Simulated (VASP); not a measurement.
RbAu:

```
CELL_PARAMETERS angstrom
4.09800 0.00000 0.00000
0.00000 4.09800 0.00000
0.00000 0.00000 4.09800
ATOMIC_POSITIONS crystal
Au 0.00000 0.00000 0.00000
Rb 0.50000 0.50000 0.50000
```

```yaml
Program: VASP 6.6.1
Task: relaxation of cell and atoms
Functional: HSE06
Potentials_or_basis: VASP PAW PBE potentials, release 64 (Au, Rb_sv)
Cutoff: 600 eV
k_mesh: 4 × 4 × 4
Occupations: gaussian, width 0.02 eV
Spin: no spin polarisation
```

At the start: pressure 1.3 GPa; volume 34.41 Å³/atom.

Q: How do energy, volume and symmetry change on relaxing?

A: Over 4 steps the energy falls by 11.8 meV/atom and the volume is 37.62 Å³/atom (+9.3 %); space group Pm-3m (No. 221, to 0.05 Å).

The path:
```tsv
step	energy change (eV)	largest force (eV/Å)	pressure (GPa)	volume (Å³)
1	0.0000	0.0000	1.29	68.82
2	-0.0167	0.0000	0.65	71.61
3	-0.0234	0.0000	-0.08	75.74
4	-0.0236	0.0000	-0.01	75.25
```

Final structure:
```yaml
crystal:
  lattice:
    - [4.22177, 0.00000, 0.00000]
    - [0.00000, 4.22177, 0.00000]
    - [0.00000, 0.00000, 4.22177]
  atoms:
    - { symbol: Au, position: [0.00000, 0.00000, 0.00000] }
    - { symbol: Rb, position: [0.50000, 0.50000, 0.50000] }
```

Caveat: the PAW data sets were made with another functional, which shifts forces and pressure a little.

The HSE06 cell relaxation behind this (2 atoms in its input) took 8.3 min of wall time on 4 MPI ranks of Intel Xeon Platinum 8259CL (Skylake/Cascade Lake). Launch command: `mpirun -np 4 vasp_std > vasp.out`. The host was shared, so the time is rough.
